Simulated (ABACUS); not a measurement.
## PtS: equation of state with LDA

PtS:

```xyz
4
Lattice="3.4945 0.0000 0.0000 0.0000 3.4945 0.0000 0.0000 0.0000 6.1163" Properties=species:S:1:pos:R:3 pbc="T T T"
Pt    0.0000    1.7472    0.0000
Pt    1.7472    0.0000    3.0581
S     0.0000    0.0000    1.5291
S     0.0000    0.0000    4.5872
```

The cell comes from a database or a generator and needn't be the stable form of this composition.

| Quantity | Value |
| --- | --- |
| Program | ABACUS 3.10.1 |
| Task | equation of state |
| Functional | LDA |
| Potentials or basis | GBRV ultrasoft 1.5 LDA |
| Cutoff | 544 eV |
| Density cutoff | 4354 eV |
| Basis | plane waves |
| k mesh | 6 × 6 × 4 |
| Occupations | fermi-dirac, width 0.05 eV |
| Spin | no spin polarisation |

```json
{
 "Equilibrium volume": "17.97 Å³/atom",
 "Bulk modulus at fixed shape and positions": "170 GPa",
 "Pressure derivative of the bulk modulus": "5.0 (rough: it moves with the points fitted)"
}
```

Energy against volume, from the lowest point:
```csv
volume (Å³/atom),energy (meV/atom)
17.552,2.25
18.298,0.00
19.045,27.44
19.792,77.96
```

All runs of the series together: 2.5 min on 4 threads of Intel(R) Xeon(R) 6975P-C (Granite Rapids), with other jobs on the host.

Caveat: the cell was scaled at fixed shape and fractional positions, which overstates the stiffness of a crystal with free parameters, most of all of layers and chains. Spin-orbit coupling is left out, which matters for the levels of Pt.
